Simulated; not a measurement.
## YSF, space group P4/nmm: an SCF with error handling, step by step

Program: the program's Python interface.

Interactive session:
```pycon
>>> import dft
>>> from pymatgen.core import Lattice, Structure
>>> from pymatgen.io.ase import AseAtomsAdaptor
>>> pmg_structure = Structure(
...     Lattice([[3.772985, 0.0, 0.0], [0.0, 3.772985, 0.0], [0.0, 0.0, 6.826667]]),
...     ["Y", "Y", "S", "S", "F", "F"],
...     [
...         [0.0, 0.5, 0.227228],
...         [0.5, 0.0, 0.772772],
...         [0.0, 0.5, 0.645567],
...         [0.5, 0.0, 0.354433],
...         [0.0, 0.0, 0.0],
...         [0.5, 0.5, 0.0],
...     ],
... )
>>> ysf = dft.Crystal.from_ase(AseAtomsAdaptor.get_atoms(pmg_structure))
>>> ysf.resolved().tree()["lattice"]
((3.772985, 0.0, 0.0), (0.0, 3.772985, 0.0), (0.0, 0.0, 6.826667))
>>> base = ysf.calculation()
>>> base = base.pseudopotentials("nc")
>>> base = base.occupations("fixed").kpoints(5, 5, 3, center="gamma")
>>> base = base.scf(tolerance=1e-06)
>>> base = base.functional("r2scan", dispersion="d3bjatm")
>>> token = dft.CancelToken()
>>> def watch(event):
...     if event["event"] == "scf_iter":
...         row = event["data"]
...         print(f"iteration {row['iter']:2d}  Harris-Foulkes {row['harris_foulkes_ev']:.5f} eV  residual {row['dr2_ev']:.2e} eV")
...         if row["dr2_ev"] < 1e-2:
...             token.cancel()
...
>>> try:
...     base.session().plan().execute(on_event=watch, cancel=token)
...     print("finished before the stop was seen")
... except dft.CancelledError:
...     print("stopped by the token")
...
DeckWarning: basis.ecutwfc = 1250 eV, auto-derived from the records' recommended cutoffs: set by F (normal level)
iteration  1  Harris-Foulkes -4591.18498 eV  residual 1.69e+02 eV
RunWarning: iter 1: σ=0 fill of 24 bands saw a band overlap (occupied 12.8525 eV > unoccupied 12.1077 eV) — on an unconverged iterate often a transient of an unconverged empty band; one that stands at the close is told there (band_overlap_at_count); if the run fails to converge, the spectrum is likely genuinely metallic at σ=0 — use a smearing of finite width or the tetrahedron method (which not [...]
iteration  2  Harris-Foulkes -4576.38676 eV  residual 1.59e+01 eV
iteration  3  Harris-Foulkes -4572.54630 eV  residual 2.92e+00 eV
iteration  4  Harris-Foulkes -4572.19410 eV  residual 6.04e-01 eV
iteration  5  Harris-Foulkes -4572.05732 eV  residual 1.05e-01 eV
iteration  6  Harris-Foulkes -4572.02950 eV  residual 7.52e-03 eV
stopped by the token
```

Caveats:
- The settings weren't tested for convergence.
- No spin polarisation was allowed.
- Such functionals run on norm-conserving files made under PBE, which can move pressures by some GPa.
- Dispersion corrections can be off by several per cent in the lattices of metals, and by several GPa in the pressure at a fixed cell.
- The structure comes from a database of computed cells and needn't be a stable or known phase.
- Warnings are shown shortened and without file and line.
- Timing: 8.7 s on 1 thread of AMD EPYC 7R43 64-Core Processor (Zen 3) (shared host), peak memory 0.67 GiB.
